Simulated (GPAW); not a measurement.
# TaP (I4_1md) in GPAW: equation of state

Aim: energy against volume of TaP in PBEsol, for its equilibrium volume and stiffness.

Program: GPAW 26.7.0. These are calculated values, not measurements. Logs are shortened: lines on timing, memory, paths and dates and some standing lists are left out, and cuts for length are marked. The log counts tension as positive stress, the text compression.

### Step 1. The structure

It takes space group I4_1md (No. 109, tetragonal). Conventional cell: a = 3.325 Å, b = 3.325 Å, c = 11.401 Å, α = 90.00°, β = 90.00°, γ = 90.00°. Ta (site symmetry 2mm) has 6 P at 2.53 to 2.54 Å as nearest neighbours. P (site symmetry 2mm) is surrounded by 6 Ta at 2.53 to 2.54 Å.

The cell is a database's computed one.

### Step 2. Equation of state, PBEsol

run.py reads:

```python
from ase import Atoms
from ase.eos import EquationOfState
from ase.io import Trajectory
from ase.units import GPa
from ase.parallel import parprint
from gpaw import GPAW, PW, setup_paths

setup_paths.insert(0, '.')

atoms = Atoms(['Ta', 'Ta', 'P', 'P'],
              cell=[[-1.6624996, 1.6624996, 5.70069652],
                    [1.6624996, -1.6624996, 5.70069652],
                    [1.6624996, 1.6624996, -5.70069652]],
              scaled_positions=[[0.74958442, 0.74958442, 0.0],
                                [0.49958442, 0.99958442, 0.5],
                                [0.16641757, 0.16641757, 0.0],
                                [0.91641757, 0.41641757, 0.5]],
              pbc=True)

traj = Trajectory('eos.traj', 'w')
volumes, energies = [], []
for x in [0.94, 0.96, 0.98, 1.0, 1.02, 1.04, 1.06]:
    a = atoms.copy()
    a.set_cell(atoms.cell * x**(1 / 3), scale_atoms=True)
    calc = GPAW(mode=PW(600),
                xc='PBEsol',
                kpts={'size': (11, 11, 11), 'gamma': True},
                occupations={'name': 'fermi-dirac', 'width': 0.05},
                nbands=34,
                convergence={'density': 1e-05, 'energy': 1e-05},
                maxiter=150,
                txt=f'eos-{x:.2f}.txt')
    a.calc = calc
    energies.append(a.get_potential_energy(force_consistent=True))
    volumes.append(a.get_volume())
    p = -a.get_stress()[:3].mean() / GPa
    calc.write(f'eos-{x:.2f}.gpw')
    traj.write(a)
    parprint(f'{x:.2f} {volumes[-1]:10.4f} A^3 {energies[-1]:14.6f} eV {p:9.3f} GPa', flush=True)

v0, e0, B = EquationOfState(volumes, energies, eos='birchmurnaghan').fit()
parprint(f'V0 = {v0:.4f} A^3, E0 = {e0:.6f} eV, B0 = {B / GPa:.2f} GPa')
```

Potentials or basis: PAW data sets generated in the run's folder for this functional, pw.

The run is started by

```console
$ gpaw-setup -f PBEsol P Ta
$ OMP_NUM_THREADS=1 mpirun -n 4 gpaw python run.py
```

Log:

```text
__  _  _
 | _ |_)|_||  |
 |__||  | ||/\| - 26.7.0

Input parameters:
  mode=PW(ecut=600.0),
  convergence={'density': 1e-05, 'energy': 1e-05},
  kpts=MonkhorstPack(size=(11, 11, 11), gamma=True),
  maxiter=150,
  nbands=34,
  occupations=Occupations(name='fermi-dirac', width=0.05),
  xc=XC(name='PBEsol')

Diagonalizing LCAO Hamiltonian
Converting LCAO to pw mode

       Ta

        P  Ta

       P

Atoms  # Å, Bohr magnetons
|   | symbol |         x |         y |        z |    initial magnetic moments |
|---|--------|-----------|-----------|----------|-----------------------------|
| 0 |     Ta |  0.000000 | -0.000000 | 8.371843 | ( 0.0000,  0.0000,  0.0000) |
| 1 |     Ta |  1.628562 |  0.000000 | 5.579682 | ( 0.0000,  0.0000,  0.0000) |
| 2 |      P | -0.000000 |  0.000000 | 1.858659 | ( 0.0000,  0.0000,  0.0000) |
| 3 |      P |  0.000000 |  1.628562 | 4.650821 | ( 0.0000,  0.0000,  0.0000) |

Unit cell  # Å
| periodic |         x |         y |         z |  lengths |     angles |
|----------|-----------|-----------|-----------|----------|------------|
|      yes | -1.628562 |  1.628562 |  5.584323 | 6.040620 | 148.718864 |
|      yes |  1.628562 | -1.628562 |  5.584323 | 6.040620 | 148.718864 |
|      yes |  1.628562 |  1.628562 | -5.584323 | 6.040620 |  44.825289 |

Number of symmetries: 4
Symmetry operations  # r_c * U_cc + t_c -> r_c
|   | kind |            matrix            |
|---|------|------------------------------|
| 0 |  σ   |  1, 1, 1,  0, 0,-1,  0,-1, 0 |
| 1 |  E   |  1, 0, 0,  0, 1, 0,  0, 0, 1 |
| 2 |  C2  |  0, 1, 0,  1, 0, 0, -1,-1,-1 |
| 3 |  σ   |  0, 0,-1,  1, 1, 1, -1, 0, 0 |

BZ-sampling:
  Number of BZ points: 1331
  Number of IBZ points: 216

  Monkhorst-Pack size: [11, 11, 11]
  Monkhorst-Pack shift: [0, 0, 0]

K-points  # in reciprocal-cell coordinates
|     |                                coordinates |     weight |
|-----|--------------------------------------------|------------|
|   0 | (  0.00000000,   0.00000000,   0.00000000) | 0.00075131 |
|   1 | (  0.09090909,  -0.09090909,  -0.09090909) | 0.00150263 |
|   2 | (  0.09090909,  -0.09090909,   0.00000000) | 0.00300526 |
|   3 | (  0.09090909,  -0.09090909,   0.09090909) | 0.00150263 |
|   4 | (  0.09090909,   0.00000000,  -0.09090909) | 0.00300526 |
|   5 | (  0.09090909,   0.00000000,   0.00000000) | 0.00300526 |
|   6 | (  0.09090909,   0.09090909,  -0.09090909) | 0.00150263 |
|   7 | (  0.18181818,  -0.18181818,  -0.18181818) | 0.00150263 |
|   8 | (  0.18181818,  -0.18181818,  -0.09090909) | 0.00300526 |
|   9 | (  0.18181818,  -0.18181818,   0.00000000) | 0.00300526 |
| ... |                                            |            |
| 215 | (  0.45454545,   0.45454545,   0.45454545) | 0.00601052 |

Plane wave coefficients: 2014
Cutoff: 600.0 eV

Spin-components: 1 (collinear spins)
Bands:           34
Projectors:      22
Spin-degeneracy: 2
Datatype:        complex128

Parallelization:
  kpt:    4
  domain: 1
  band:   1

Density:
  Valence electrons: 36.0
  Components: 1
  Grid points: [35 35 35]
  Charge: 0.0  # |e|

Potential:
  Grid points: [35 35 35]

species:
  Ta:
    name:    Tantalum
    Z:       73.0
    valence: 13
    core:    60
    charge:  0.0  # [|e|]
    compensation charges:
      type: gauss
      rc: 0.42  # [Å]
      lmax: 2
    cutoffs:
      filter: 2.36  # [Å]
      core: 3.45  # [Å]
    projectors
    | kind |    occ | energy [eV] | rcut [Å] |
    |------|--------|-------------|----------|
    |   5s |  2.000 |     -72.818 |    1.365 |
    |   6s |  2.000 |      -5.457 |    1.365 |
    |   5p |  6.000 |     -39.444 |    1.349 |
    |   6p |  0.000 |      -1.369 |    1.349 |
    |   5d |  3.000 |      -3.632 |    1.307 |
    |    d |        |      23.579 |    1.307 |

    Using partial waves for Ta as LCAO basis

  P:
    name:    Phosphorus
    Z:       15.0
    valence: 5
    core:    10
    charge:  0.0  # [|e|]
    compensation charges:
      type: gauss
      rc: 0.30  # [Å]
      lmax: 2
    cutoffs:
      filter: 1.69  # [Å]
      core: 1.81  # [Å]
    projectors
    | kind |    occ | energy [eV] | rcut [Å] |
    |------|--------|-------------|----------|
    |   3s |  2.000 |     -13.916 |    0.953 |
    |   3p |  3.000 |      -5.479 |    0.953 |
    |    s |        |      13.296 |    0.953 |
    |    p |        |      21.732 |    0.953 |
    |    d |        |       0.000 |    0.953 |

    Using partial waves for P as LCAO basis

Reference energy: -866666.064104  # eV

eigensolver:
  PPCG
  Converge bands: occupied
  niter=2

density mixing:
  MSR1-Mixer
  Pratt-step length: 0.05
  Maximum mixing coefficient: 0.75
  Old densities: 10
  SVD Regularization: 0.005
  Good broyden scale: 1.0
  Trust region scale: 1.0
  Backstep threshold: 4.0
  History deletion threshold: 6.0
  Fourier metric: weight=20.0, sigma=0.015

occupation numbers:
  Fermi-Dirac:
    width: 0.0500  # eV

poisson solver:
  ecut: 4800.0  # eV

xc functional:
  name: PBEsol with 2 nearest neighbor stencil

convergence criteria:
- Maximum integral of absolute [dens]ity change: 1e-05 electrons / valence electron
- Maximum [total energy] change in last 3 cyles: 1e-05 eV / valence electron
- Maximum integral of absolute [eigenst]ate change: 4e-08 eV^2 / valence electron
maximum number of iterations: 150

SCF iterations
|iter     | |      energy | eigst |  dens |
|---------|-|-------------|-------|-------|
|iter:   1| |  -37.045419 | +0.32 |       |
|iter:   2| |  -36.986204 | -2.16 | -1.22 |
|iter:   3| |  -36.680936 | -1.57 | -1.26 |
|iter:   4| |  -36.690068 | -3.35 | -1.82 |
|iter:   5| |  -36.694747 | -3.77 | -2.15 |
|iter:   6| |  -36.694778 | -5.09 | -3.02 |
|iter:   7| |  -36.694755c| -6.33 | -3.49 |
|iter:   8| |  -36.694752c| -7.22 | -3.89 |
|iter:   9| |  -36.694753c| -7.55c| -4.55 |
|iter:  10| |  -36.694753c| -7.95c| -5.05c|

Converged in 10 steps
Energy contributions relative to reference atoms: (reference = -866666.064104)

Energy contributions:
  Kinetic:          49.711322
  Coulomb:         -45.293424
  Zero:             -0.575115
  External:          0.000000
  Xc:              -40.535589
  Entropy:          -0.003893
  Spinorbit:         0.000000
  ----------------------------
  Free energy:     -36.696699
  Extrapolated:    -36.694753

dipole moment: (-7.621598, -12.842869, 63.302482)  # |e|*Ang

Fermi level: 12.212
Eigenvalues  # (at kpt = [0.000, 0.000, 0.000])
| band index |      eig [eV] | occ [0-2] |
|------------|---------------|-----------|
|          0 |       -55.369 |     2.000 |
|        ... |               |           |
|         10 |         4.925 |     2.000 |
|         11 |         8.640 |     2.000 |
|         12 |         9.539 |     2.000 |
|         13 |         9.661 |     2.000 |
|         14 |         9.661 |     2.000 |
|         15 |        10.093 |     2.000 |
[... 8 lines left out ...]
|         24 |        16.907 |     0.000 |
|         25 |        16.907 |     0.000 |
|        ... |               |           |
|         33 |        25.566 |     0.000 |

No gap
No difference between direct/indirect transitions

Stress tensor  # eV/Ang^3
|         x |         y |         z |
|-----------|-----------|-----------|
| -0.074892 | -0.000000 |  0.000000 |
| -0.000000 | -0.074891 | -0.000000 |
|  0.000000 | -0.000000 | -0.056782 |

# Writing to eos-0.94.gpw (mode='')
```

Wall time 17 min (4 MPI ranks of Arm Neoverse V2, shared host); peak memory 0.53 GiB.

Results:

```
Equilibrium volume                        : 15.50 Å³/atom
Bulk modulus at fixed shape and positions : 221 GPa
Pressure derivative of the bulk modulus   : 4.3
```

Energy against volume, from the lowest point:
```
volume (Å³/atom)  energy (meV/atom)
          14.811              22.69
          15.126               6.33
          15.441               0.00
          15.756               2.70
          16.071              13.52
          16.386              31.63
          16.702              56.29
```

Caveat: the cell was scaled at fixed shape and fractional positions, which overstates the stiffness of a crystal with free parameters, most of all of layers and chains; the program warned that so skewed a cell can give wrong results.
